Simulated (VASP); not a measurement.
# TiTe (P6_3/mmc) in VASP: settings compared, part 12 of 14

VASP 6.6.1. Earlier steps stand in the parts before.

## (173) Equation of state, PBEsol, 21.08 Å³/atom

The input, INCAR:

```
PREC     = Accurate       # precision mode
ENCUT    = 350            # plane-wave cutoff, eV
EDIFF    = 1E-6           # SCF threshold, eV
ISMEAR   = 0              # smearing method
SIGMA    = 0.05           # smearing width, eV
LREAL    = False          # projectors in reciprocal space
LASPH    = True           # aspherical terms in the spheres
NELM     = 100            # most SCF steps
ALGO     = Normal         # electronic algorithm
ISIF     = 2              # what is computed and relaxed
LWAVE    = False          # write WAVECAR
LCHARG   = False          # write CHGCAR
GGA      = PS             # functional
ADDGRID  = False
```

The input, KPOINTS:

```
regular mesh
0
Gamma
  8 8 5
```

The input, POSCAR:

```
TiTe
1.0
    3.8800420780      0.0000000000      0.0000000000
   -1.9400210390      3.3602150073      0.0000000000
    0.0000000000      0.0000000000      6.4664001628
Te Ti
2 2
Direct
    0.6666666667      0.3333333333      0.7500000000
    0.3333333333      0.6666666667      0.2500000000
    0.0000000000      0.0000000000      0.5000000000
    0.0000000000      0.0000000000      0.0000000000
```

Command:

```
> cat potpaw_PBE.64/Te/POTCAR potpaw_PBE.64/Ti_sv/POTCAR > POTCAR
> mpirun -np 1 vasp_std > vasp.out
```

It took 19 s on 1 thread of AMD EPYC 9R14 (Zen 4), shared host; peak memory 0.14 GiB.

The run converged, but some of its settings lie outside the range that counts as converged, so its numbers aren't taken as properties of the crystal.

Results:

```yaml
Free_energy: -26.2198 eV
Pressure: 0.2 GPa
Band_gap_on_the_k_mesh: none (metal or under the smearing width)
```

Caveat: the PAW data sets were made with another functional, which shifts forces and pressure a little.

## (174) Equation of state, PBEsol, 19.85 Å³/atom

Edit INCAR of step 173 so:

```diff
@@ -1,3 +1,3 @@
 PREC     = Accurate       # precision mode
-ENCUT    = 350            # plane-wave cutoff, eV
+ENCUT    = 400            # plane-wave cutoff, eV
 EDIFF    = 1E-6           # SCF threshold, eV
```

KPOINTS is that of step 173.

The input, POSCAR:

```
TiTe
1.0
    3.8031892657      0.0000000000      0.0000000000
   -1.9015946329      3.2936585195      0.0000000000
    0.0000000000      0.0000000000      6.3383188101
Te Ti
2 2
Direct
    0.6666666667      0.3333333333      0.7500000000
    0.3333333333      0.6666666667      0.2500000000
    0.0000000000      0.0000000000      0.5000000000
    0.0000000000      0.0000000000      0.0000000000
```

Potentials or basis: VASP PAW PBE potentials, release 64 (Te, Ti_sv).

Command:

```
> cat potpaw_PBE.64/Te/POTCAR potpaw_PBE.64/Ti_sv/POTCAR > POTCAR
> mpirun -np 1 vasp_std > vasp.out
```

Wall time 25 s (1 thread of AMD EPYC 9R14 (Zen 4), shared host); peak memory 0.16 GiB.

These settings aren't checked as converged: the numbers below hold their error.

What came out:

| Quantity | Value |
| --- | --- |
| Free energy | -26.1072 eV |
| Pressure | 6.9 GPa |
| Band gap on the k mesh | none (metal or under the smearing width) |

Caveat: the PAW data sets were made with another functional, which shifts forces and pressure a little.

## (175) Equation of state, PBEsol, 21.08 Å³/atom

INCAR is that of step 174.

KPOINTS is that of step 174.

The input, POSCAR:

```
TiTe
1.0
    3.8800420780      0.0000000000      0.0000000000
   -1.9400210390      3.3602150073      0.0000000000
    0.0000000000      0.0000000000      6.4664001628
Te Ti
2 2
Direct
    0.6666666667      0.3333333333      0.7500000000
    0.3333333333      0.6666666667      0.2500000000
    0.0000000000      0.0000000000      0.5000000000
    0.0000000000      0.0000000000      0.0000000000
```

Command:

```
> cat potpaw_PBE.64/Te/POTCAR potpaw_PBE.64/Ti_sv/POTCAR > POTCAR
> mpirun -np 1 vasp_std > vasp.out
```

Wall time 25 s (1 thread of AMD EPYC 9R14 (Zen 4), shared host); peak memory 0.16 GiB.

The run converged, but some of its settings lie outside the range that counts as converged, so its numbers aren't taken as properties of the crystal.

Results:

- Free energy: -26.2201 eV
- Pressure: 0.2 GPa
- Band gap on the k mesh: none (metal or under the smearing width)

Caveat: the PAW data sets were made with another functional, which shifts forces and pressure a little.

## (176) Equation of state, PBEsol, 19.85 Å³/atom

Edit INCAR of step 175 so:

```diff
@@ -1,3 +1,3 @@
 PREC     = Accurate       # precision mode
-ENCUT    = 400            # plane-wave cutoff, eV
+ENCUT    = 300            # plane-wave cutoff, eV
 EDIFF    = 1E-6           # SCF threshold, eV
```

The input, KPOINTS:

```
regular mesh
0
Gamma
  10 10 5
```

The input, POSCAR:

```
TiTe
1.0
    3.8031892657      0.0000000000      0.0000000000
   -1.9015946329      3.2936585195      0.0000000000
    0.0000000000      0.0000000000      6.3383188101
Te Ti
2 2
Direct
    0.6666666667      0.3333333333      0.7500000000
    0.3333333333      0.6666666667      0.2500000000
    0.0000000000      0.0000000000      0.5000000000
    0.0000000000      0.0000000000      0.0000000000
```

Command:

```
> cat potpaw_PBE.64/Te/POTCAR potpaw_PBE.64/Ti_sv/POTCAR > POTCAR
> mpirun -np 1 vasp_std > vasp.out
```

Run time: 22 s. Hardware: 1 thread of AMD EPYC 9R14 (Zen 4), shared host; peak memory 0.14 GiB.

The run converged, but some of its settings lie outside the range that counts as converged, so its numbers aren't taken as properties of the crystal.

What came out:

| Property | Result |
| --- | --- |
| Free energy | -26.1076 eV |
| Band gap on the k mesh | none (metal or under the smearing width) |

Caveat: the cutoff is under 1.25 times the usual one of these potentials, so pressure, stress and relaxed cells hold a basis-set (Pulay) error; the PAW data sets were made with another functional, which shifts forces and pressure a little.

## (177) Equation of state, PBEsol, 21.08 Å³/atom

INCAR is that of step 176.

KPOINTS is that of step 176.

The input, POSCAR:

```
TiTe
1.0
    3.8800420780      0.0000000000      0.0000000000
   -1.9400210390      3.3602150073      0.0000000000
    0.0000000000      0.0000000000      6.4664001628
Te Ti
2 2
Direct
    0.6666666667      0.3333333333      0.7500000000
    0.3333333333      0.6666666667      0.2500000000
    0.0000000000      0.0000000000      0.5000000000
    0.0000000000      0.0000000000      0.0000000000
```

Potentials or basis: VASP PAW PBE potentials, release 64 (Te, Ti_sv).

Command:

```
> cat potpaw_PBE.64/Te/POTCAR potpaw_PBE.64/Ti_sv/POTCAR > POTCAR
> mpirun -np 1 vasp_std > vasp.out
```

Run time: 23 s. Hardware: 1 thread of AMD EPYC 9R14 (Zen 4), shared host; peak memory 0.14 GiB.

The run converged, but some of its settings lie outside the range that counts as converged, so its numbers aren't taken as properties of the crystal.

What came out:

```yaml
Free_energy: -26.2243 eV
Band_gap_on_the_k_mesh: none (metal or under the smearing width)
```

Caveat: the cutoff is under 1.25 times the usual one of these potentials, so pressure, stress and relaxed cells hold a basis-set (Pulay) error; the PAW data sets were made with another functional, which shifts forces and pressure a little.

## (178) Equation of state, PBEsol, 19.85 Å³/atom

Edit INCAR of step 177 so:

```diff
@@ -1,3 +1,3 @@
 PREC     = Accurate       # precision mode
-ENCUT    = 300            # plane-wave cutoff, eV
+ENCUT    = 450            # plane-wave cutoff, eV
 EDIFF    = 1E-6           # SCF threshold, eV
```

The input, KPOINTS:

```
regular mesh
0
Gamma
  8 8 5
```

The input, POSCAR:

```
TiTe
1.0
    3.8031892657      0.0000000000      0.0000000000
   -1.9015946329      3.2936585195      0.0000000000
    0.0000000000      0.0000000000      6.3383188101
Te Ti
2 2
Direct
    0.6666666667      0.3333333333      0.7500000000
    0.3333333333      0.6666666667      0.2500000000
    0.0000000000      0.0000000000      0.5000000000
    0.0000000000      0.0000000000      0.0000000000
```

Command:

```
> cat potpaw_PBE.64/Te/POTCAR potpaw_PBE.64/Ti_sv/POTCAR > POTCAR
> mpirun -np 1 vasp_std > vasp.out
```

Run time: 28 s. Hardware: 1 thread of AMD EPYC 9R14 (Zen 4), shared host; peak memory 0.17 GiB.

The run converged, but some of its settings lie outside the range that counts as converged, so its numbers aren't taken as properties of the crystal.

Results:

| Quantity | Value |
| --- | --- |
| Free energy | -26.1094 eV |
| Pressure | 7.0 GPa |
| Band gap on the k mesh | none (metal or under the smearing width) |

Caveat: the PAW data sets were made with another functional, which shifts forces and pressure a little.

## (179) Equation of state, PBEsol, 21.08 Å³/atom

INCAR is that of step 178.

KPOINTS is that of step 178.

The input, POSCAR:

```
TiTe
1.0
    3.8800420780      0.0000000000      0.0000000000
   -1.9400210390      3.3602150073      0.0000000000
    0.0000000000      0.0000000000      6.4664001628
Te Ti
2 2
Direct
    0.6666666667      0.3333333333      0.7500000000
    0.3333333333      0.6666666667      0.2500000000
    0.0000000000      0.0000000000      0.5000000000
    0.0000000000      0.0000000000      0.0000000000
```

Command:

```
> cat potpaw_PBE.64/Te/POTCAR potpaw_PBE.64/Ti_sv/POTCAR > POTCAR
> mpirun -np 1 vasp_std > vasp.out
```

It took 28 s on 1 thread of AMD EPYC 9R14 (Zen 4), shared host; peak memory 0.17 GiB.

The run converged, but some of its settings lie outside the range that counts as converged, so its numbers aren't taken as properties of the crystal.

Results:

```yaml
Free_energy: -26.2214 eV
Pressure: 0.4 GPa
Band_gap_on_the_k_mesh: none (metal or under the smearing width)
```

Caveat: the PAW data sets were made with another functional, which shifts forces and pressure a little.

## (180) Equation of state, PBEsol, 19.85 Å³/atom

Edit INCAR of step 179 so:

```diff
@@ -1,3 +1,3 @@
 PREC     = Accurate       # precision mode
-ENCUT    = 450            # plane-wave cutoff, eV
+ENCUT    = 350            # plane-wave cutoff, eV
 EDIFF    = 1E-6           # SCF threshold, eV
```

The input, KPOINTS:

```
regular mesh
0
Gamma
  10 10 5
```

The input, POSCAR:

```
TiTe
1.0
    3.8031892657      0.0000000000      0.0000000000
   -1.9015946329      3.2936585195      0.0000000000
    0.0000000000      0.0000000000      6.3383188101
Te Ti
2 2
Direct
    0.6666666667      0.3333333333      0.7500000000
    0.3333333333      0.6666666667      0.2500000000
    0.0000000000      0.0000000000      0.5000000000
    0.0000000000      0.0000000000      0.0000000000
```

Potentials or basis: VASP PAW PBE potentials, release 64 (Te, Ti_sv).

Command:

```
> cat potpaw_PBE.64/Te/POTCAR potpaw_PBE.64/Ti_sv/POTCAR > POTCAR
> mpirun -np 1 vasp_std > vasp.out
```

Wall time 24 s (1 thread of AMD EPYC 9R14 (Zen 4), shared host); peak memory 0.15 GiB.

These settings aren't checked as converged: the numbers below hold their error.

Results:

```
Free energy            : -26.1043 eV
Pressure               : 6.9 GPa
Band gap on the k mesh : none (metal or under the smearing width)
```

Caveat: the PAW data sets were made with another functional, which shifts forces and pressure a little.

## (181) Equation of state, PBEsol, 21.08 Å³/atom

INCAR is that of step 180.

KPOINTS is that of step 180.

The input, POSCAR:

```
TiTe
1.0
    3.8800420780      0.0000000000      0.0000000000
   -1.9400210390      3.3602150073      0.0000000000
    0.0000000000      0.0000000000      6.4664001628
Te Ti
2 2
Direct
    0.6666666667      0.3333333333      0.7500000000
    0.3333333333      0.6666666667      0.2500000000
    0.0000000000      0.0000000000      0.5000000000
    0.0000000000      0.0000000000      0.0000000000
```

Command:

```
> cat potpaw_PBE.64/Te/POTCAR potpaw_PBE.64/Ti_sv/POTCAR > POTCAR
> mpirun -np 1 vasp_std > vasp.out
```

It took 26 s on 1 thread of AMD EPYC 9R14 (Zen 4), shared host; peak memory 0.15 GiB.

These settings aren't checked as converged: the numbers below hold their error.

Results:

```
Free energy            : -26.2196 eV
Pressure               : 0.3 GPa
Band gap on the k mesh : none (metal or under the smearing width)
```

Caveat: the PAW data sets were made with another functional, which shifts forces and pressure a little.

## (182) Equation of state, PBEsol, 19.85 Å³/atom

Edit INCAR of step 181 so:

```diff
@@ -1,3 +1,3 @@
 PREC     = Accurate       # precision mode
-ENCUT    = 350            # plane-wave cutoff, eV
+ENCUT    = 400            # plane-wave cutoff, eV
 EDIFF    = 1E-6           # SCF threshold, eV
```

KPOINTS is that of step 181.

The input, POSCAR:

```
TiTe
1.0
    3.8031892657      0.0000000000      0.0000000000
   -1.9015946329      3.2936585195      0.0000000000
    0.0000000000      0.0000000000      6.3383188101
Te Ti
2 2
Direct
    0.6666666667      0.3333333333      0.7500000000
    0.3333333333      0.6666666667      0.2500000000
    0.0000000000      0.0000000000      0.5000000000
    0.0000000000      0.0000000000      0.0000000000
```

Command:

```
> cat potpaw_PBE.64/Te/POTCAR potpaw_PBE.64/Ti_sv/POTCAR > POTCAR
> mpirun -np 1 vasp_std > vasp.out
```

Wall time 33 s (1 thread of AMD EPYC 9R14 (Zen 4), shared host); peak memory 0.17 GiB.

These settings aren't checked as converged: the numbers below hold their error.

Results:

| Item | Value |
| --- | --- |
| Free energy | -26.1066 eV |
| Pressure | 6.9 GPa |
| Band gap on the k mesh | none (metal or under the smearing width) |

Caveat: the PAW data sets were made with another functional, which shifts forces and pressure a little.

## (183) Equation of state, PBEsol, 21.08 Å³/atom

INCAR is that of step 182.

KPOINTS is that of step 182.

The input, POSCAR:

```
TiTe
1.0
    3.8800420780      0.0000000000      0.0000000000
   -1.9400210390      3.3602150073      0.0000000000
    0.0000000000      0.0000000000      6.4664001628
Te Ti
2 2
Direct
    0.6666666667      0.3333333333      0.7500000000
    0.3333333333      0.6666666667      0.2500000000
    0.0000000000      0.0000000000      0.5000000000
    0.0000000000      0.0000000000      0.0000000000
```

Potentials or basis: VASP PAW PBE potentials, release 64 (Te, Ti_sv).

Command:

```
> cat potpaw_PBE.64/Te/POTCAR potpaw_PBE.64/Ti_sv/POTCAR > POTCAR
> mpirun -np 1 vasp_std > vasp.out
```

Run time: 33 s. Hardware: 1 thread of AMD EPYC 9R14 (Zen 4), shared host; peak memory 0.17 GiB.

The run converged, but some of its settings lie outside the range that counts as converged, so its numbers aren't taken as properties of the crystal.

Results:

* Free energy: -26.2201 eV
* Pressure: 0.3 GPa
* Band gap on the k mesh: none (metal or under the smearing width)

Caveat: the PAW data sets were made with another functional, which shifts forces and pressure a little.

## (184) Equation of state, PBEsol, 19.85 Å³/atom

Edit INCAR of step 183 so:

```diff
@@ -1,3 +1,3 @@
 PREC     = Accurate       # precision mode
-ENCUT    = 400            # plane-wave cutoff, eV
+ENCUT    = 550            # plane-wave cutoff, eV
 EDIFF    = 1E-6           # SCF threshold, eV
```

The input, KPOINTS:

```
regular mesh
0
Gamma
  8 8 5
```

The input, POSCAR:

```
TiTe
1.0
    3.8031892657      0.0000000000      0.0000000000
   -1.9015946329      3.2936585195      0.0000000000
    0.0000000000      0.0000000000      6.3383188101
Te Ti
2 2
Direct
    0.6666666667      0.3333333333      0.7500000000
    0.3333333333      0.6666666667      0.2500000000
    0.0000000000      0.0000000000      0.5000000000
    0.0000000000      0.0000000000      0.0000000000
```

Command:

```
> cat potpaw_PBE.64/Te/POTCAR potpaw_PBE.64/Ti_sv/POTCAR > POTCAR
> mpirun -np 1 vasp_std > vasp.out
```

It took 33 s on 1 thread of AMD EPYC 9R14 (Zen 4), shared host; peak memory 0.19 GiB.

The run converged, but some of its settings lie outside the range that counts as converged, so its numbers aren't taken as properties of the crystal.

What came out:

```yaml
Free_energy: -26.1109 eV
Pressure: 7.1 GPa
Band_gap_on_the_k_mesh: none (metal or under the smearing width)
```

Caveat: the PAW data sets were made with another functional, which shifts forces and pressure a little.

## (185) Equation of state, PBEsol, 21.08 Å³/atom

INCAR is that of step 184.

KPOINTS is that of step 184.

The input, POSCAR:

```
TiTe
1.0
    3.8800420780      0.0000000000      0.0000000000
   -1.9400210390      3.3602150073      0.0000000000
    0.0000000000      0.0000000000      6.4664001628
Te Ti
2 2
Direct
    0.6666666667      0.3333333333      0.7500000000
    0.3333333333      0.6666666667      0.2500000000
    0.0000000000      0.0000000000      0.5000000000
    0.0000000000      0.0000000000      0.0000000000
```

Command:

```
> cat potpaw_PBE.64/Te/POTCAR potpaw_PBE.64/Ti_sv/POTCAR > POTCAR
> mpirun -np 1 vasp_std > vasp.out
```

Wall time 36 s (1 thread of AMD EPYC 9R14 (Zen 4), shared host); peak memory 0.2 GiB.

These settings aren't checked as converged: the numbers below hold their error.

Results:

- Free energy: -26.2228 eV
- Pressure: 0.4 GPa
- Band gap on the k mesh: none (metal or under the smearing width)

Caveat: the PAW data sets were made with another functional, which shifts forces and pressure a little.

## (186) Equation of state, PBEsol, 19.85 Å³/atom

Edit INCAR of step 185 so:

```diff
@@ -1,3 +1,3 @@
 PREC     = Accurate       # precision mode
-ENCUT    = 550            # plane-wave cutoff, eV
+ENCUT    = 450            # plane-wave cutoff, eV
 EDIFF    = 1E-6           # SCF threshold, eV
```

The input, KPOINTS:

```
regular mesh
0
Gamma
  10 10 5
```

The input, POSCAR:

```
TiTe
1.0
    3.8031892657      0.0000000000      0.0000000000
   -1.9015946329      3.2936585195      0.0000000000
    0.0000000000      0.0000000000      6.3383188101
Te Ti
2 2
Direct
    0.6666666667      0.3333333333      0.7500000000
    0.3333333333      0.6666666667      0.2500000000
    0.0000000000      0.0000000000      0.5000000000
    0.0000000000      0.0000000000      0.0000000000
```

Potentials or basis: VASP PAW PBE potentials, release 64 (Te, Ti_sv).

Command:

```
> cat potpaw_PBE.64/Te/POTCAR potpaw_PBE.64/Ti_sv/POTCAR > POTCAR
> mpirun -np 1 vasp_std > vasp.out
```

It took 37 s on 1 thread of AMD EPYC 9R14 (Zen 4), shared host; peak memory 0.18 GiB.

These settings aren't checked as converged: the numbers below hold their error.

What came out:

```
Free energy            : -26.1088 eV
Pressure               : 7.0 GPa
Band gap on the k mesh : none (metal or under the smearing width)
```

Caveat: the PAW data sets were made with another functional, which shifts forces and pressure a little.

## (187) Equation of state, PBEsol, 21.08 Å³/atom

INCAR is that of step 186.

KPOINTS is that of step 186.

The input, POSCAR:

```
TiTe
1.0
    3.8800420780      0.0000000000      0.0000000000
   -1.9400210390      3.3602150073      0.0000000000
    0.0000000000      0.0000000000      6.4664001628
Te Ti
2 2
Direct
    0.6666666667      0.3333333333      0.7500000000
    0.3333333333      0.6666666667      0.2500000000
    0.0000000000      0.0000000000      0.5000000000
    0.0000000000      0.0000000000      0.0000000000
```

Command:

```
> cat potpaw_PBE.64/Te/POTCAR potpaw_PBE.64/Ti_sv/POTCAR > POTCAR
> mpirun -np 1 vasp_std > vasp.out
```

Run time: 38 s. Hardware: 1 thread of AMD EPYC 9R14 (Zen 4), shared host; peak memory 0.19 GiB.

The run converged, but some of its settings lie outside the range that counts as converged, so its numbers aren't taken as properties of the crystal.

Results:

```yaml
Free_energy: -26.2213 eV
Pressure: 0.4 GPa
Band_gap_on_the_k_mesh: none (metal or under the smearing width)
```

Caveat: the PAW data sets were made with another functional, which shifts forces and pressure a little.

## (188) Equation of state, PBEsol, 19.85 Å³/atom

Edit INCAR of step 187 so:

```diff
@@ -3,3 +3,3 @@
 EDIFF    = 1E-6           # SCF threshold, eV
-ISMEAR   = 0              # smearing method
+ISMEAR   = -5             # smearing method
 SIGMA    = 0.05           # smearing width, eV
```

KPOINTS is that of step 187.

The input, POSCAR:

```
TiTe
1.0
    3.8031892657      0.0000000000      0.0000000000
   -1.9015946329      3.2936585195      0.0000000000
    0.0000000000      0.0000000000      6.3383188101
Te Ti
2 2
Direct
    0.6666666667      0.3333333333      0.7500000000
    0.3333333333      0.6666666667      0.2500000000
    0.0000000000      0.0000000000      0.5000000000
    0.0000000000      0.0000000000      0.0000000000
```

Command:

```
> cat potpaw_PBE.64/Te/POTCAR potpaw_PBE.64/Ti_sv/POTCAR > POTCAR
> mpirun -np 1 vasp_std > vasp.out
```

Run time: 41 s. Hardware: 1 thread of AMD EPYC 9R14 (Zen 4), shared host; peak memory 0.19 GiB.

The run converged, but some of its settings lie outside the range that counts as converged, so its numbers aren't taken as properties of the crystal.

What came out:

- Free energy: -26.1063 eV
- Pressure: 7.1 GPa
- Band gap on the k mesh: none (metal or under the smearing width)

Caveat: the PAW data sets were made with another functional, which shifts forces and pressure a little; tetrahedron occupations give inexact forces and stress in metals.

## (189) Equation of state, PBEsol, 21.08 Å³/atom

INCAR is that of step 188.

KPOINTS is that of step 188.

The input, POSCAR:

```
TiTe
1.0
    3.8800420780      0.0000000000      0.0000000000
   -1.9400210390      3.3602150073      0.0000000000
    0.0000000000      0.0000000000      6.4664001628
Te Ti
2 2
Direct
    0.6666666667      0.3333333333      0.7500000000
    0.3333333333      0.6666666667      0.2500000000
    0.0000000000      0.0000000000      0.5000000000
    0.0000000000      0.0000000000      0.0000000000
```

Potentials or basis: VASP PAW PBE potentials, release 64 (Te, Ti_sv).

Command:

```
> cat potpaw_PBE.64/Te/POTCAR potpaw_PBE.64/Ti_sv/POTCAR > POTCAR
> mpirun -np 1 vasp_std > vasp.out
```

It took 41 s on 1 thread of AMD EPYC 9R14 (Zen 4), shared host; peak memory 0.19 GiB.

The run converged, but some of its settings lie outside the range that counts as converged, so its numbers aren't taken as properties of the crystal.

What came out:

```yaml
Free_energy: -26.2189 eV
Pressure: 0.4 GPa
Band_gap_on_the_k_mesh: none (metal or under the smearing width)
```

Caveat: the PAW data sets were made with another functional, which shifts forces and pressure a little; tetrahedron occupations give inexact forces and stress in metals.

(Continued in part 13 of 14.)
